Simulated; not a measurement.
Free-standing chains of the atoms of ZrO, named by their start (strip: triangular double chain, ladder: square double chain); atoms and period are relaxed, and energies count from relaxed bulk ZrO (Fm-3m, 11.67 Å³/atom, gap on the mesh 0.00 eV).

Theory: DFT PBEsol, scalar-relativistic, plane waves, PAW.

Cutoff 420 eV; k points 1×1×18 on the computed 2-atom cell (Γ-centred); Gaussian smearing, width 0.05 eV; collinear spin from starting moments 1.5 0.5 μB.

Start (zigzag chain):

```xyz
2
Lattice="9.9000 0.0000 0.0000 0.0000 9.3000 0.0000 0.0000 0.0000 3.6750" Properties=species:S:1:pos:R:3 pbc="T T T"
Zr    4.4906    4.6500    0.0000
O     5.4094    4.6500    1.8375
```

**Question.** Relax it.

**Answer.** The free energy falls by 147 meV/atom.

- excess energy (eV per host atom): 1.809
- period (Å): 3.541
- gap on the mesh (eV): 0.07
- size of the moment (μB per cell): 2.00

Relaxed structure:
```yaml
crystal:
  lattice:
    - [9.90000, 0.00000, 0.00000]
    - [0.00000, 9.30000, 0.00000]
    - [0.00000, 0.00000, 3.54125]
  atoms:
    - { symbol: Zr, position: [0.45991, 0.50000, 0.00000] }
    - { symbol: O, position: [0.54009, 0.50000, 0.50000] }
```

Gaps under about 0.2 eV rest on few k points and may close between them. Each run keeps its start's symmetry and one magnetic start, so lower states can exist.

Time: 43 s on 2 threads of Arm Neoverse V1 (shared host), peak memory 0.55 GiB.